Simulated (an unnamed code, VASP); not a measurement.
CuO in VASP and in the unnamed code

INCAR

```
SYSTEM = CuO
PREC     = Accurate       ! precision mode
ENCUT    = 520            ! plane-wave cutoff, eV
EDIFF    = 1E-7           ! SCF threshold, eV
ISMEAR   = -1             ! smearing method
SIGMA    = 0.05           ! smearing width, eV
LREAL    = .False.        ! projectors in reciprocal space
LASPH    = .True.         ! aspherical terms in the spheres
NELM     = 80             ! most SCF steps
ALGO     = Normal         ! electronic algorithm
ISIF     = 2              ! what is computed and relaxed
LWAVE    = .False.        ! write WAVECAR
LCHARG   = .False.        ! write CHGCAR
GGA      = PS             ! functional
NBANDS   = 25             ! bands
```

Contents of KPOINTS:

```
regular mesh
0
Gamma
  9 9 5
  0 0 0
```

File POSCAR:

```
CuO
1.0
    2.8795009639      0.0000000000      0.0000000000
    0.0390727580      2.8792794796      0.0000000000
    0.0174953863      0.0172449008      5.1763391994
Cu O
2 2
Direct
    0.0000000000      0.5000000000      0.0000000000
    0.5000000000      0.0000000000      0.5000000000
    0.9984239700      0.0016717800      0.7498871000
    0.0015760300      0.9983282200      0.2501129000
```

Contents of input.yaml:

```yaml
crystal:
  lattice:
    - [2.8795009639, 0.0, 0.0]
    - [0.039072758, 2.8792794796, 0.0]
    - [0.0174953863, 0.0172449008, 5.1763391994]
  atoms:
    - { symbol: Cu, position: [0.0, 0.5, 0.0] }
    - { symbol: Cu, position: [0.5, 0.0, 0.5] }
    - { symbol: O, position: [0.99842397, 0.00167178, 0.7498871] }
    - { symbol: O, position: [0.00157603, 0.99832822, 0.2501129] }
hamiltonian:
  xc: pbesol
  pseudopotentials: { kind: paw }
kpoints:
  mp_grid: { grid: [9, 9, 5] }
scf:
  occupations: { method: fermi_dirac, width: 0.05 }
output:
  forces: true
  stress: true
  eigenvalues: true
```

The cell comes from a database or a generator and needn't be the stable form of this composition.

Alike in both runs: task single point; functional PBEsol; k mesh 9 × 9 × 5; occupations fermi-dirac, width 0.05 eV; no spin polarisation.

|  | VASP | unnamed code |
| --- | --- | --- |
| version | VASP 6.6.1 | unnamed code |
| potentials or method | VASP PAW PBE potentials, release 64 (Cu, O) | unnamed-code PAW |
| plane-wave cutoff (eV) | 520 | 420 |
| valence electrons in the cell | 34 | 50 |

The unnamed code gave:

```
gap on the k mesh at the Fermi level (eV)       : none
pressure (GPa)                                  : -2.0
largest component of the traceless stress (GPa) : 2.63
rms of the force components (eV/Å)              : 0.005
```

Problem. What did VASP give for the same quantities?

Solution. gap on the k mesh at the Fermi level (eV): none; pressure (GPa): -1.3; largest component of the traceless stress (GPa): 2.31; rms of the force components (eV/Å): 0.005.

Atom by atom the forces differ by 0.000 eV/Å (rms over components). A gap of «none» marks a metal or a gap that the smearing closes. The functional is the same, so the differences come from potentials, cutoffs and numerics. The two sets of potentials don't hold the same shells in valence.

Caveats: the run has no spin polarisation; semilocal functionals often make such compounds metallic where correlation or magnetic order opens a gap, which also shifts bond lengths; the PAW data sets were made with another functional, which shifts forces and pressure a little (VASP); the pressure holds a Pulay correction of +0.7 GPa for the finite cutoff (unnamed code); the PAW data sets come from PBE, with cores solved anew for the run's functional, which leaves a small shift of forces and pressure (unnamed code).

How long it took:

- unnamed code: 7.7 s of wall time on 1 thread of an Intel Xeon at 2.3 GHz, started by `dft run input.yaml --threads 1 --pin off --max-ram 3584MiB --backend cpu --events-out ev --progress --plain --runs-dir out`.

Each time is that of a single run on a shared host, so it is rough. A run may also have computed things that aren't shown. The unnamed code was a development build.
